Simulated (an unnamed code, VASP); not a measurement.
# One calculation of ZrS, two programs

```xyz
2
Lattice="0.0000 2.6250 2.6250 2.6250 0.0000 2.6250 2.6250 2.6250 0.0000" Properties=species:S:1:pos:R:3 pbc="T T T"
Zr    0.0001   -0.0236    0.0543
S     2.5906    2.6158    2.6113
```

Change from the starting cell: atoms moved at random, drawn with an rms of 0.05 Å.

Alike in both runs: task single point; functional PBE; k mesh 9 × 9 × 9; occupations fermi-dirac, width 0.05 eV; no spin polarisation.

|  | VASP | unnamed code |
| --- | --- | --- |
| version | VASP 6.6.1 | unnamed code |
| potentials or method | VASP PAW PBE potentials, release 64 (Zr_sv, S) | unnamed-code PAW |
| plane-wave cutoff (eV) | 520 | 420 |
| valence electrons in the cell | 18 | 18 |

VASP gave:

- gap on the k mesh at the Fermi level (eV): none
- pressure (GPa): -1.3
- largest component of the traceless stress (GPa): 0.61
- rms of the force components (eV/Å): 0.210

Which values does the unnamed code return?

gap on the k mesh at the Fermi level (eV): none; pressure (GPa): -1.3; largest component of the traceless stress (GPa): 0.61; rms of the force components (eV/Å): 0.209.

Atom by atom the forces differ by 0.001 eV/Å (rms over components). A gap of «none» marks a metal or a gap that the smearing closes.

How long it took:

|  | VASP | unnamed code |
| --- | --- | --- |
| wall time | not given | 27 s |
| run on | 1 core | 1 thread |
| processor | Intel Xeon Platinum 8488C (Sapphire Rapids) | Intel Xeon at 2.3 GHz |
| launch command | `mpirun -np 1 vasp_std > vasp.out` | `dft run input.yaml --threads 1 --pin off --max-ram 3584MiB --backend cpu --events-out ev --progress --plain --runs-dir out` |

Each time is that of a single run on a shared host, so it is rough. A run may also have computed things that aren't shown. The unnamed code was a development build.
